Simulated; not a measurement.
# TiNi (P4/nmm): further runs

Runs on TiNi. Level: LDA. Tasks: single point, equation of state.

Everything below comes from runs of the program. Logs are shortened: lines on timing, memory, paths and dates and some standing lists are left out, and cuts for length are marked.

### 1 Starting point

It takes space group P4/nmm (No. 129, tetragonal). Conventional cell: a = 3.822 Å, b = 3.822 Å, c = 3.636 Å, α = 90.00°, β = 90.00°, γ = 90.00°. Around Ni (site symmetry -4m2) lie 8 Ti at 2.59 to 2.69 Å and 4 Ni at 2.70 Å. Ti (site symmetry 4mm) is surrounded by 8 Ni at 2.59 to 2.69 Å and 4 Ti at 2.71 Å.

The cell comes from a database or a generator and needn't be the stable form of this composition.

### 2 Single point, LDA, collinear spin, ferromagnetic start, 12.48 Å³/atom (volume scaled by 0.94)

input.yaml reads:

```yaml
crystal:
  lattice:
    - [3.7439252099, 0.0, 0.0]
    - [0.0, 3.7439252099, 0.0]
    - [0.0, 0.0, 3.5620199878]
  atoms:
    - { symbol: Ni, position: [0.0, 0.0, 0.0], spin: 1.0 }
    - { symbol: Ni, position: [0.5, 0.5, 0.0], spin: 1.0 }
    - { symbol: Ti, position: [0.5, 0.0, 0.519199], spin: 1.0 }
    - { symbol: Ti, position: [0.0, 0.5, 0.480801], spin: 1.0 }
hamiltonian:
  xc: lda
  pseudopotentials: { kind: paw }
magnetization:
  spin_polarized: true
kpoints:
  mp_grid: { grid: [7, 7, 7] }
scf:
  occupations: { method: fermi_dirac, width: 0.05 }
output:
  forces: true
  stress: true
  eigenvalues: true
```

Potentials or basis: built-in PAW.

Run with:

```console
$ dft run input.yaml --threads 2 --pin off --max-ram 5632MiB --backend cpu --events-out ev --progress --plain --runs-dir out
```

Log:

```text
Warning: RAYON_NUM_THREADS=2 ignored (pool sized by the plan → 2); use --threads N
Engine: dft, x86_64-unknown-linux-gnu
Pseudopotentials: kind: paw
Pseudopotential: Ni, paw, valence charge 18, recommended cutoff 420 eV (normal), Ni.paw
Pseudopotential: Ti, paw, valence charge 12, recommended cutoff 420 eV (normal), Ti.paw
Functional definition: SPW92
  exchange = slater_x
  correlation = pw_c
Crystal: 4 atoms, lattice volume = 49.929 Å³
Basis set: ecut = 420 eV, 987 PW (Γ)
Bands: 39, of which v1, the nominal top of the filled ones, is band 30 counted from 1 (29 counted from 0)
Symmetry: 16 space group operations
Space group: P4/nmm (ITA 129), of the structure as read, at distance tolerance 3.7e-5 Å
Magnetic group: BNS 129.411 (UNI 1071), of the structure as read, at distance tolerance 3.7e-5 Å
k-points: 40 of 343
Non-local potential: Ni, projectors of the file, l = 0: 3, l = 1: 2, l = 2: 3, l = 3: 1
Non-local potential: Ti, projectors of the file, l = 0: 3, l = 1: 2, l = 2: 3, l = 3: 1
PAW form: soft (Blöchl's): semilocal exchange-correlation on the pseudo side does not see the compensation charge
PAW frozen core: Ni, regenerated for the run's functional, and the local potential with it (the file was generated under x = pbe(κ = 0.804, μ = 0.2195149727645171), c = pbe(β = 0.06672455060314922))
PAW frozen core: Ti, regenerated for the run's functional, and the local potential with it (the file was generated under x = pbe(κ = 0.804, μ = 0.2195149727645171), c = pbe(β = 0.06672455060314922))
PAW one-centre angular grid: Ni, 590 points (default); XC on 64 Gauss nodes
PAW one-centre angular grid: Ti, 590 points (default); XC on 64 Gauss nodes
Initial density: superposition of atomic densities (chi_scale 0.1, normalization cell)
Starting moments: Σ|m| = 4 μB on 4 of 4 sites
Initial wavefunctions: pseudopotential atomic-orbital guess
Functional: x = slater, c = lda
SCF iter   1: F=—  HF=-16448.625154 eV  |F-HF|=—  |Δ(HF+E_count)|=         —  Δρ=1.32e-1 (↑1.32e-1 ↓5.10e-2)  dr2=3.44e0  dr2_m=3.40e0  M=0.564 μB ∫|m|=0.602 μB  β_m=0.30  ethr=3.10e-3  ⟨swp⟩=4.2  Hψ=9572  notcnv=0
Mixer restart at iter 1: flushing history
preconditioner: auto → Kerker (q_TF=auto, 2.813 Å⁻¹)  [metal: Δε(μ)=0.013 eV  Ē_g=5.308 eV  σ=0.050 eV  W_gap=0.06  n_scr=18 (ndim 8)  ℏωp=27.8 eV  f_vac=0.000  D(μ)=4.50/eV (n_scr^D=56)]
spin=Collinear: Kerker preconditioning applied to the charge; magnetization (m = ρ↑ − ρ↓) channel mixes plain (no charge-response kernel on spin).
SCF iter   2: F=—  HF=-16447.056442 eV  |F-HF|=—  |Δ(HF+E_count)|=    1.57e0  Δρ=7.27e-2 (↑6.91e-2 ↓7.27e-2)  dr2=1.43e0  dr2_m=2.02e0  M=0.418 μB ∫|m|=0.450 μB  β_m=0.49  ethr=3.10e-3  ⟨swp⟩=2.0  Hψ=5352  notcnv=0  defer=96
SCF iter   3: F=—  HF=-16447.975785 eV  |F-HF|=—  |Δ(HF+E_count)|=   9.19e-1  Δρ=4.13e-2 (↑3.98e-2 ↓4.13e-2)  dr2=3.00e-1  dr2_m=7.05e-1  M=0.275 μB ∫|m|=0.301 μB  β_m=0.75  ethr=2.39e-3  ⟨swp⟩=2.6  Hψ=4970  notcnv=0  defer=96
SCF iter   4: F=—  HF=-16448.900283 eV  |F-HF|=—  |Δ(HF+E_count)|=   9.24e-1  Δρ=1.83e-2 (↑1.36e-2 ↓1.83e-2)  dr2=3.99e-1  dr2_m=5.07e-3  M=0.046 μB ∫|m|=0.058 μB  β_m=0.78  ethr=5.00e-4  ⟨swp⟩=2.4  Hψ=5423  notcnv=0  defer=99
SCF iter   5: F=—  HF=-16448.861650 eV  |F-HF|=—  |Δ(HF+E_count)|=   3.86e-2  Δρ=2.35e-3 (↑2.35e-3 ↓2.25e-3)  dr2=4.72e-3  dr2_m=4.07e-4  M=0.020 μB ∫|m|=0.023 μB  β_m=0.85  ethr=5.00e-4  ⟨swp⟩=2.1  Hψ=4726  notcnv=0  defer=98
SCF iter   6: F=—  HF=-16448.868248 eV  |F-HF|=—  |Δ(HF+E_count)|=   6.60e-3  Δρ=4.32e-3 (↑4.32e-3 ↓4.01e-3)  dr2=2.30e-2  dr2_m=6.03e-5  M=0.009 μB ∫|m|=0.010 μB  β_m=0.85  ethr=7.87e-6  ⟨swp⟩=2.1  Hψ=5579  notcnv=0  defer=96
SCF iter   7: F=—  HF=-16448.867522 eV  |F-HF|=—  |Δ(HF+E_count)|=   7.26e-4  Δρ=2.50e-4 (↑2.03e-4 ↓2.50e-4)  dr2=1.05e-4  dr2_m=4.13e-6  M=0.005 μB ∫|m|=0.006 μB  β_m=0.92  ethr=7.87e-6  ⟨swp⟩=2.0  Hψ=5951  notcnv=0  defer=96
SCF iter   8: F=—  HF=-16448.867515 eV  |F-HF|=—  |Δ(HF+E_count)|=   7.56e-6  Δρ=1.43e-4 (↑1.43e-4 ↓6.72e-5)  dr2=1.14e-5  dr2_m=2.30e-6  M=0.002 μB ∫|m|=0.002 μB  β_m=0.96  ethr=1.76e-7  ⟨swp⟩=2.0  Hψ=4189  notcnv=0  defer=96
SCF iter   9: F=—  HF=-16448.867520 eV  |F-HF|=—  |Δ(HF+E_count)|=   5.31e-6  Δρ=5.77e-5 (↑5.77e-5 ↓1.70e-5)  dr2=2.12e-6  dr2_m=3.61e-7  M=0.001 μB ∫|m|=0.001 μB  β_m=0.98  ethr=1.91e-8  ⟨swp⟩=2.0  Hψ=4787  notcnv=0  defer=96
SCF iter  10: F=—  HF=-16448.867520 eV  |F-HF|=—  |Δ(HF+E_count)|=   1.31e-8  Δρ=1.21e-5 (↑1.21e-5 ↓9.95e-6)  dr2=1.03e-7  dr2_m=2.01e-8  M=0.000 μB ∫|m|=0.000 μB  β_m=0.99  ethr=3.53e-9  ⟨swp⟩=2.1  Hψ=4720  notcnv=0  defer=96
SCF iter  11: F=—  HF=-16448.867520 eV  |F-HF|=—  |Δ(HF+E_count)|=   7.81e-9  Δρ=2.83e-6 (↑2.45e-6 ↓2.83e-6)  dr2=1.55e-8  dr2_m=6.03e-11  M=0.000 μB ∫|m|=0.000 μB  β_m=0.99  ethr=1.71e-10  ⟨swp⟩=2.0  Hψ=4959  notcnv=0  defer=96
SCF iter  12: F=—  HF=-16448.867520 eV  |F-HF|=—  |Δ(HF+E_count)|=  8.08e-10  Δρ=1.14e-6 (↑9.92e-7 ↓1.14e-6)  dr2=1.99e-9  dr2_m=3.51e-12  M=0.000 μB ∫|m|=0.000 μB  β_m=0.96  ethr=2.59e-11  ⟨swp⟩=2.0  Hψ=4472  notcnv=0  defer=96
SCF iter  13: F=-16448.867520 eV  HF=-16448.867520 eV  |F-HF|=3.38e-10  |Δ(HF+E_count)|=  1.89e-10  Δρ=4.29e-7 (↑4.29e-7 ↓3.83e-7)  dr2=3.63e-10  dr2_m=2.85e-13  M=0.000 μB ∫|m|=0.000 μB  ethr=3.32e-12  ⟨swp⟩=7.1  Hψ=9235  notcnv=0
SCF 1 converged in 13 iterations: F = -16448.867520 eV  dr2 = 3.63e-10
WARN: the starting moments were not kept: the SCF closed with an absolute magnetisation of 1.3e-6 μB, where they sum to 4 μB in size (4 sites). That is at most 0.1 of that sum. Measured as dr2_m measures the in/out step, that magnetisation stands 4.4e-13 eV from none, at or under the dr2_threshold of 1.0e-7 eV: it is no larger than a step whose dr2_m would equal this threshold. The system may hold no moment; this SCF shows only that its start led to no more than that. To try another start: raise the starting moments (crystal.atoms[].spin, magnetization.per_species, magnetization.initial_magnetization, or on a non-collinear deck that types none of these the spinor_matrix: blocks that start its atoms; where the total moment is fixed, keep their sum and leave initial_magnetization as it is; typed ones take the place of any that the run laid by itself, positive ones on a crystal's lanthanoids without a Hubbard term where scf.initial_density.shell_occupations: [] is typed) or, if the notice of its spin-set hold's release reads "site moments contracting" or "site moments show no strong build", lengthen the hold (scf.mixing.spin_hold: { on: { confirm: 4 } }). Each may lead to a state that holds a moment. A second SCF, from the converged charge density, with the starting moments and any scf.initial_density.shell_occupations laid on it anew, would have followed, and was not run: the deck does not ask for one (magnetization.retry_lost_moments is false, the default). To let it run, set magnetization.retry_lost_moments: true and run the deck again, where that key's refused combinations let it; where memory then withholds it, that run's warning says so.
SCF converged after 13 iterations
Magnetization: 0.0000 μB (30.0000 up, 30.0000 down)
Absolute magnetization: 0.0000 μB (∫|ρ↑−ρ↓|, with the PAW one-centre terms)
Spin contamination: 0.0000 ħ² per cell (⟨S²⟩ above its minimum at these occupations)
Per-site moments (μB) at R_I (Å): [(-1.9821207412171832e-7, 1.0465898717039686), (-1.9821207338025729e-7, 1.0465898717039686), (3.1196491335337794e-7, 1.0465898717039686), (3.119649137219273e-7, 1.0465898717039686)]
Free energy (F): -16448.867520 eV
Harris-Foulkes:  -16448.867520 eV  (|F-HF|=3.38e-10)
Internal energy: -16448.831497 eV  (E = F + TS)
E sigma→0 (E₀):  -16448.849509 eV
Entropy (-TS):   -0.036022 eV (-9.006 meV/atom)
Fermi energy:    17.199342 eV
--- Per-component energies (eV) ---
  E_band       = -825.871229
  E_kinetic    = 1121.651254
  E_local      = -8913.943965  (includes V_loc(G=0)·N_el)
  E_nonlocal   = 1295.662334
  E_hartree    = 3764.706744
  E_xc         = -367.071835
  E_vxc        = -468.281569  (∫ρ·V_xc dr)
  E_paw        = -5121.807409  (= ΣΔE_a)
  E_vpaw       = -1390.372585  (= ΣTr[D̂ρ^β])
  E_aug_tail   = 0.001053  (compensation charges beyond the density's cutoff)
  E_ewald      = -8229.549816
  E_core_change = 1.520142  (= ΣΔE_core)
  E_smearing   = -0.036022  (= −TS)
  E_closure    = -0.000000  (closes the sum)
  Σ components = -16448.867520   (vs F -16448.867520, Δ=0.00e0)
--- Forces (eV/Å), atoms counted from 1 ---
  atom   1  Ni     0.00000000     0.00000000     0.00000000
  atom   2  Ni     0.00000000     0.00000000     0.00000000
  atom   3  Ti     0.00000000     0.00000000    -0.12603262
  atom   4  Ti     0.00000000     0.00000000     0.12603262
  max |Σ_I F_I| component: 2.78e-17 eV/Å
--- Stress (GPa, compression-positive) ---
        0.160089       0.000000       0.000000
        0.000000       0.160089       0.000000
        0.000000       0.000000      -2.784577
  P = ⅓ Tr σ = -0.8215 GPa (-8.215 kbar)
--- Band table (eV; the first three rows and the last of 80) ---
  k-point 0 ↑: bands = ["-85.4884", "-85.4784", "-46.3717", "-46.3601", "-46.3011", "-46.3011", "-46.2463", "-46.2463", "-38.8873", "-38.6440", "-15.7268", "-15.7268", "-15.4632", "-15.2686", "-15.0068", "-15.0068", "9.3415", "12.6557", "12.9453", "13.1080", "13.4958", "13.5923", "13.5923", "15.2235", "15.2235", "15.9926", "16.4959", "16.7952", "17.3420", "17.8633", "19.5308", "19.5308", "19.6807", "19.7700", "19.7700", "20.4191", "20.4191", "20.9362", "21.2196"]
  k-point 1 ↑: bands = ["-85.4884", "-85.4784", "-46.3724", "-46.3604", "-46.3011", "-46.3011", "-46.2462", "-46.2462", "-38.8858", "-38.6434", "-15.7269", "-15.7269", "-15.4777", "-15.2781", "-15.0067", "-15.0067", "9.6263", "12.8601", "13.0240", "13.2522", "13.5831", "13.6920", "13.6920", "15.2689", "15.2689", "16.0027", "16.4963", "16.6688", "17.1439", "17.5296", "18.0689", "18.0689", "19.6517", "20.1894", "20.1894", "20.6412", "20.9152", "21.4727", "21.4727"]
  k-point 2 ↑: bands = ["-85.4884", "-85.4784", "-46.3738", "-46.3610", "-46.3009", "-46.3009", "-46.2462", "-46.2462", "-38.8823", "-38.6420", "-15.7270", "-15.7270", "-15.5103", "-15.2997", "-15.0067", "-15.0067", "10.4262", "13.1520", "13.4337", "13.5905", "13.8089", "13.9844", "13.9844", "15.3794", "15.3794", "16.0242", "16.3562", "16.4971", "16.5173", "16.5684", "16.7621", "16.7621", "19.3413", "19.7500", "19.7500", "20.1144", "20.8675", "22.0560", "23.4277"]
  k-point 39 ↓: bands = ["-85.4835", "-85.4831", "-46.3677", "-46.3670", "-46.3069", "-46.3042", "-46.2442", "-46.2415", "-38.7654", "-38.7536", "-15.8432", "-15.8094", "-15.4183", "-15.4069", "-14.9684", "-14.9315", "12.5621", "12.6689", "13.3540", "13.3980", "15.0095", "15.0284", "15.0443", "15.1518", "15.1854", "15.2268", "16.1839", "16.9293", "16.9798", "17.0808", "17.4495", "17.6233", "17.7421", "18.1361", "19.7135", "20.1602", "20.4583", "20.4616", "20.7024"]
```

Run time: 10 s. Hardware: 2 threads of Intel Xeon Platinum 8259CL at 2.50GHz (Skylake/Cascade Lake), shared host; peak memory 0.54 GiB.

What came out:

| Property | Result |
| --- | --- |
| Free energy | -16448.8675 eV |
| Pressure | -0.8 GPa |
| Largest force | 0.126 eV/Å |
| Band gap on the k mesh | none (metal or under the smearing width) |
| Net moment | 0.00 μB per cell |
| Absolute moment | 0.00 μB per cell |

Caveat: the PAW data sets come from PBE, with cores solved anew for the run's functional, which leaves a small shift of forces and pressure; the starting moments weren't kept.

### 3 Single point, LDA, collinear spin, ferromagnetic start, 12.75 Å³/atom (volume scaled by 0.96)

input.yaml, as its differences from that of step 2:

```diff
@@ -2,5 +2,5 @@
   lattice:
-    - [3.7439252099, 0.0, 0.0]
-    - [0.0, 3.7439252099, 0.0]
-    - [0.0, 0.0, 3.5620199878]
+    - [3.7702917491, 0.0, 0.0]
+    - [0.0, 3.7702917491, 0.0]
+    - [0.0, 0.0, 3.5871054621]
   atoms:
```

Potentials or basis: built-in PAW.

Run with:

```console
$ dft run input.yaml --threads 2 --pin off --max-ram 5632MiB --backend cpu --events-out ev --progress --plain --runs-dir out
```

Run time: 10 s. Hardware: 2 threads of Intel Xeon Platinum 8259CL at 2.50GHz (Skylake/Cascade Lake), shared host; peak memory 0.55 GiB.

The run converged. Its results:

* Free energy: -16448.8495 eV
* Pressure: -4.5 GPa
* Largest force: 0.102 eV/Å
* Band gap on the k mesh: none (metal or under the smearing width)
* Net moment: 0.00 μB per cell
* Absolute moment: 0.00 μB per cell

Caveat: the PAW data sets come from PBE, with cores solved anew for the run's functional, which leaves a small shift of forces and pressure; the starting moments weren't kept.

### 4 Single point, LDA, collinear spin, ferromagnetic start, 13.01 Å³/atom (volume scaled by 0.98)

input.yaml, as its differences from that of step 3:

```diff
@@ -2,5 +2,5 @@
   lattice:
-    - [3.7702917491, 0.0, 0.0]
-    - [0.0, 3.7702917491, 0.0]
-    - [0.0, 0.0, 3.5871054621]
+    - [3.7962945828, 0.0, 0.0]
+    - [0.0, 3.7962945828, 0.0]
+    - [0.0, 0.0, 3.6118449022]
   atoms:
@@ -23 +23,5 @@
   eigenvalues: true
+  write_density: true
+  write_potential: true
+  elf: true
+  volumetric_format: npy
```

Run with:

```console
$ dft run input.yaml --threads 2 --pin off --max-ram 5632MiB --backend cpu --events-out ev --progress --plain --runs-dir out
```

Run time: 12 s. Hardware: 2 threads of Intel Xeon Platinum 8259CL at 2.50GHz (Skylake/Cascade Lake), shared host; peak memory 0.55 GiB.

Results (log left out):

```yaml
Free_energy: -16448.8082 eV
Pressure: -7.9 GPa
Largest_force: 0.080 eV/Å
Band_gap_on_the_k_mesh: none (metal or under the smearing width)
Net_moment: 0.00 μB per cell
Absolute_moment: 0.00 μB per cell
```

Caveat: the PAW data sets come from PBE, with cores solved anew for the run's functional, which leaves a small shift of forces and pressure; the starting moments weren't kept.

### 5 Single point, LDA, collinear spin, ferromagnetic start, 13.28 Å³/atom

input.yaml, as its differences from that of step 4:

```diff
@@ -2,5 +2,5 @@
   lattice:
-    - [3.7962945828, 0.0, 0.0]
-    - [0.0, 3.7962945828, 0.0]
-    - [0.0, 0.0, 3.6118449022]
+    - [3.821946, 0.0, 0.0]
+    - [0.0, 3.821946, 0.0]
+    - [0.0, 0.0, 3.63625]
   atoms:
@@ -23,5 +23 @@
   eigenvalues: true
-  write_density: true
-  write_potential: true
-  elf: true
-  volumetric_format: npy
```

Run with:

```console
$ dft run input.yaml --threads 2 --pin off --max-ram 5632MiB --backend cpu --events-out ev --progress --plain --runs-dir out
```

Wall time 11 s (2 threads of Intel Xeon Platinum 8259CL at 2.50GHz (Skylake/Cascade Lake), shared host); peak memory 0.55 GiB.

It converged, with:

```
Free energy            : -16448.7461 eV
Pressure               : -10.8 GPa
Largest force          : 0.060 eV/Å
Band gap on the k mesh : none (metal or under the smearing width)
Net moment             : 0.00 μB per cell
Absolute moment        : 0.00 μB per cell
```

Caveat: the PAW data sets come from PBE, with cores solved anew for the run's functional, which leaves a small shift of forces and pressure; the starting moments weren't kept.

### 6 Single point, LDA, collinear spin, ferromagnetic start, 13.54 Å³/atom (volume scaled by 1.02)

input.yaml, as its differences from that of step 5:

```diff
@@ -2,5 +2,5 @@
   lattice:
-    - [3.821946, 0.0, 0.0]
-    - [0.0, 3.821946, 0.0]
-    - [0.0, 0.0, 3.63625]
+    - [3.8472576383, 0.0, 0.0]
+    - [0.0, 3.8472576383, 0.0]
+    - [0.0, 0.0, 3.6603318276]
   atoms:
```

Potentials or basis: built-in PAW.

Run with:

```console
$ dft run input.yaml --threads 2 --pin off --max-ram 5632MiB --backend cpu --events-out ev --progress --plain --runs-dir out
```

Wall time 12 s (2 threads of Intel Xeon Platinum 8259CL at 2.50GHz (Skylake/Cascade Lake), shared host); peak memory 0.55 GiB.

The run converged. Its results:

```
Free energy            : -16448.6653 eV
Pressure               : -13.5 GPa
Largest force          : 0.042 eV/Å
Band gap on the k mesh : none (metal or under the smearing width)
Net moment             : 0.00 μB per cell
Absolute moment        : 0.00 μB per cell
```

Caveat: the PAW data sets come from PBE, with cores solved anew for the run's functional, which leaves a small shift of forces and pressure; the starting moments weren't kept.

### 7 Single point, LDA, collinear spin, ferromagnetic start, 13.81 Å³/atom (volume scaled by 1.04)

input.yaml, as its differences from that of step 6:

```diff
@@ -2,5 +2,5 @@
   lattice:
-    - [3.8472576383, 0.0, 0.0]
-    - [0.0, 3.8472576383, 0.0]
-    - [0.0, 0.0, 3.6603318276]
+    - [3.8722405308, 0.0, 0.0]
+    - [0.0, 3.8722405308, 0.0]
+    - [0.0, 0.0, 3.6841008821]
   atoms:
```

Run with:

```console
$ dft run input.yaml --threads 2 --pin off --max-ram 5632MiB --backend cpu --events-out ev --progress --plain --runs-dir out
```

It took 12 s on 2 threads of Intel Xeon Platinum 8259CL at 2.50GHz (Skylake/Cascade Lake), shared host; peak memory 0.55 GiB.

Results (log left out):

* Free energy: -16448.5679 eV
* Pressure: -15.9 GPa
* Largest force: 0.024 eV/Å
* Band gap on the k mesh: none (metal or under the smearing width)
* Net moment: 0.00 μB per cell
* Absolute moment: 0.00 μB per cell

Caveat: the PAW data sets come from PBE, with cores solved anew for the run's functional, which leaves a small shift of forces and pressure; the starting moments weren't kept.

### 8 Single point, LDA, collinear spin, ferromagnetic start, 14.08 Å³/atom (volume scaled by 1.06)

input.yaml, as its differences from that of step 7:

```diff
@@ -2,5 +2,5 @@
   lattice:
-    - [3.8722405308, 0.0, 0.0]
-    - [0.0, 3.8722405308, 0.0]
-    - [0.0, 0.0, 3.6841008821]
+    - [3.8969051482, 0.0, 0.0]
+    - [0.0, 3.8969051482, 0.0]
+    - [0.0, 0.0, 3.7075671255]
   atoms:
```

Run with:

```console
$ dft run input.yaml --threads 2 --pin off --max-ram 5632MiB --backend cpu --events-out ev --progress --plain --runs-dir out
```

Wall time 11 s (2 threads of Intel Xeon Platinum 8259CL at 2.50GHz (Skylake/Cascade Lake), shared host); peak memory 0.55 GiB.

Results (log left out):

| Property | Result |
| --- | --- |
| Free energy | -16448.4556 eV |
| Pressure | -18.0 GPa |
| Largest force | 0.008 eV/Å |
| Band gap on the k mesh | none (metal or under the smearing width) |
| Net moment | 0.00 μB per cell |
| Absolute moment | 0.00 μB per cell |

Caveat: the PAW data sets come from PBE, with cores solved anew for the run's functional, which leaves a small shift of forces and pressure; the starting moments weren't kept.

### 9 Equation of state, LDA, collinear spin, ferromagnetic start

Potentials or basis: built-in PAW.

This step only gathers the single runs of the series.

What came out:

- Equilibrium volume: 12.43 Å³/atom (rough: see the caveat)
- Bulk modulus at fixed shape and positions: 188 GPa (rough)

Energy against volume, from the lowest point:
```tsv
volume (Å³/atom)	energy (meV/atom)
12.482	0.00
12.748	4.50
13.013	14.83
13.279	30.37
13.545	50.56
13.810	74.91
14.076	102.98
```

Caveat: the minimum lies near or beyond the end of the volumes run; the cell was scaled at fixed shape and fractional positions, which overstates the stiffness of a crystal with free parameters, most of all of layers and chains.
